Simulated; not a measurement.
Geometry optimisation: input, command and trajectory.

```yaml
crystal:
  lattice:
    - [-1.7487175408, 1.7487175408, 3.0035671736]
    - [1.7487175408, -1.7487175408, 3.0035671736]
    - [1.7487175408, 1.7487175408, -3.0035671736]
  atoms:
    - { symbol: "Y", position: [0.0, 0.0, 0.0] }
    - { symbol: C, position: [0.3932482104, 0.3932482104, 0.0] }
    - { symbol: C, position: [0.6067517896, 0.6067517896, 0.0] }
basis:
  ecutwfc: 420
kpoints:
  mp_grid: { grid: [16, 16, 16] }
hamiltonian:
  xc: pbesol
scf:
  occupations: { method: gaussian, width: 0.1 }
output:
  forces: true
  stress: true
  eigenvalues: true
relax:
  adjacent_minimum: "off"
  f_tol: 0.01
  max_steps: 30
  cell: { stress_tol: 0.1, fix: [volume] }
```

```bash
dft run input.yaml --threads 1 --pin off --max-ram 2560MiB --backend cpu --events-out ev --progress --plain --runs-dir out
```

The calculation used DFT PBEsol, scalar-relativistic, plane waves, PAW.

The volume is held at 0.91 times that of the relaxed cell.

Of 5 frames 4 are shown, positions in Å and forces in eV/Å; the SCF threshold varies from step to step. Steps run on the plane waves of an earlier cell, with a Pulay correction in the pressure. The basis is chosen afresh for the last frame, the zero of the energies, and at times for earlier ones too; energy and pressure step there, also at an unchanged geometry.

```xyz
3
Lattice="-1.7487 1.7487 3.0036 1.7487 -1.7487 3.0036 1.7487 1.7487 -3.0036" Properties=species:S:1:pos:R:3:forces:R:3 pbc="T T T" step=1 free_energy_over_end_meV_per_atom=1.64 pressure_GPa=15.08
Y     0.0000    0.0000    0.0000    0.0000    0.0000    0.0000
C     0.0000    0.0000    2.3623    0.0000    0.0000   -0.6979
C     0.0000    0.0000    3.6448    0.0000    0.0000    0.6979
3
Lattice="-1.7442 1.7442 3.0192 1.7442 -1.7442 3.0192 1.7442 1.7442 -3.0192" Properties=species:S:1:pos:R:3:forces:R:3 pbc="T T T" step=2 free_energy_over_end_meV_per_atom=0.22 pressure_GPa=13.96
Y     0.0000    0.0000    0.0000    0.0000    0.0000    0.0000
C     0.0000    0.0000    2.3735    0.0000    0.0000   -0.2318
C     0.0000    0.0000    3.6649    0.0000    0.0000    0.2318
3
Lattice="-1.7455 1.7455 3.0147 1.7455 -1.7455 3.0147 1.7455 1.7455 -3.0147" Properties=species:S:1:pos:R:3:forces:R:3 pbc="T T T" step=3 free_energy_over_end_meV_per_atom=0.00 pressure_GPa=13.78
Y     0.0000    0.0000    0.0000    0.0000    0.0000    0.0000
C     0.0000    0.0000    2.3676    0.0000    0.0000   -0.0212
C     0.0000    0.0000    3.6619    0.0000    0.0000    0.0212
3
Lattice="-1.7456 1.7456 3.0143 1.7456 -1.7456 3.0143 1.7456 1.7456 -3.0143" Properties=species:S:1:pos:R:3:forces:R:3 pbc="T T T" step=5 free_energy_over_end_meV_per_atom=0.00 pressure_GPa=13.75
Y     0.0000    0.0000    0.0000    0.0000    0.0000    0.0000
C     0.0000    0.0000    2.3671    0.0000    0.0000   -0.0003
C     0.0000    0.0000    3.6616    0.0000    0.0000    0.0003
```

It took 41 s on 1 thread of Arm Neoverse V2, on a shared host, peak memory 0.46 GiB.